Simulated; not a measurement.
# Yb on a Ca site in CsCaF3: two starts of the same cell

All numbers are calculated (PBE+U (Yb 3 eV), one run with spin polarisation and one without, no spin-orbit coupling; PAW set soft_2, 420 eV, k-mesh 2×2×2 shifted by half a step), not measured.

The host crystal:

```
Cs Ca F
1.0
     4.57903    0.00000    0.00000
     0.00000    4.57903    0.00000
     0.00000    0.00000    4.57903
Cs Ca F
1 1 3
Cartesian
  0.0000 0.0000 0.0000
  2.2895 2.2895 2.2895
  0.0000 2.2895 2.2895
  2.2895 0.0000 2.2895
  2.2895 2.2895 0.0000
```

The dopant sits at (0.500, 0.500, 0.500) in fractions of that cell, in a supercell of 20 atoms (matrix rows [[-1,1,1],[1,-1,1],[1,1,-1]]). It takes 1 of 4 such atoms, so the crystal is heavily doped. The two runs start Yb with different moments and its neighbours at different distances; then the atoms relax.

```tsv
start	starting moment on Yb (μB)	final moment along the start's (μB)	moment of the cell (μB)	4f electrons (Löwdin, with covalent weight)	nearest neighbours (Å)	gap on the mesh (eV)	carrier in a band of the host
first (2.29 Å to the neighbours)	0	0.00	0.00	–	6 F at 2.32	1.92	no
second (2.22 Å to the neighbours)	1	0.00	0.00	14.0	6 F at 2.32	1.93	no
```

Task: Which start ends lower?

Result: Neither: both end within 0.01 eV, with a moment that matches Yb2+ (4f14).

Caveats: a moment set at the start was lost; open f or d shells may hold a state above the lowest; the supercell is small; the atoms kept the symmetry of the start, so a distorted state could lie lower.

Timing: 7 of the runs behind this took 1.3 to 10 s of wall time each (median 5.3 s), on 8 threads of Arm Neoverse V2. Among them: PBE single point (20 atoms), 1.4 s; PBE cell relaxation (5 atoms), 2.5 s; PBE+U relaxation (3 runs, 20 atoms), 5.3 to 9.4 s each; PBE phonon run, 10 s. This isn't a like-for-like benchmark. The machines were shared, so the times are rough. The program was a development build.
